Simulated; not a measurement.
**AlFe: the effect of target pressure**

AlFe:

```
Fe Al
1.0
     2.91000    0.00000    0.00000
     0.00000    2.91000    0.00000
     0.00000    0.00000    2.91000
Fe Al
1 1
Direct
  0.50000 0.50000 0.50000
  0.00000 0.00000 0.00000
```

Alike in all runs:

```yaml
Program: an electronic-structure code
Task: relaxation of cell and atoms
Functional: PBEsol
Potentials_or_basis: built-in PAW
Cutoff: "420 eV (not typed: the program's choice for these potentials)"
k_mesh: 9 × 9 × 9
Occupations: fermi-dirac, width 0.05 eV
Spin: collinear spin, ferromagnetic start
Starting_moments: "[3.0, 0.0] μB"
```

Each run relaxes the cell or the atoms first.

```csv
target pressure,relaxed volume (Å³/atom),moment (μB)
0 GPa,11.51,0.60
2 GPa,11.39,0.59
5 GPa,?,?
10 GPa,10.97,0.54
20 GPa,10.53,0.46
30 GPa,10.17,0.37
```

Problem. What does the run with target pressure 5 GPa give?

Solution. Relaxed volume 11.22 Å³/atom; moment 0.58 μB.

Worked out: In Murnaghan's law V^(-B') rises as a straight line in P. The other rows fit best with B' = 3.9, V0 = 11.51 Å³/atom and B0 = 188 GPa, which gives 11.22 Å³/atom at 5 GPa, against the run's 11.22. A parabola through the other rows of the moment, of slope -0.00622 μB per GPa there, gives 0.57 μB, against the run's 0.58.

Caveats: the plane-wave basis is chosen anew once the cell has moved, so the energies of steps on either side of that aren't comparable; the PAW data sets come from PBE, with cores solved anew for the run's functional, which leaves a small shift of forces and pressure; the volume moved by over 15 % (some runs).

Run times: 6 timed runs behind this (PBEsol cell relaxation; inputs of 2 atoms) took 6.8 to 8.8 s of wall time each (median 7.4 s), on 2 threads of Arm Neoverse V1. Launch command: `dft run input.yaml --threads 2 --pin off --max-ram 5632MiB --backend cpu --events-out ev --progress --plain --runs-dir out`. The hosts were shared with other jobs. The program was a development build.
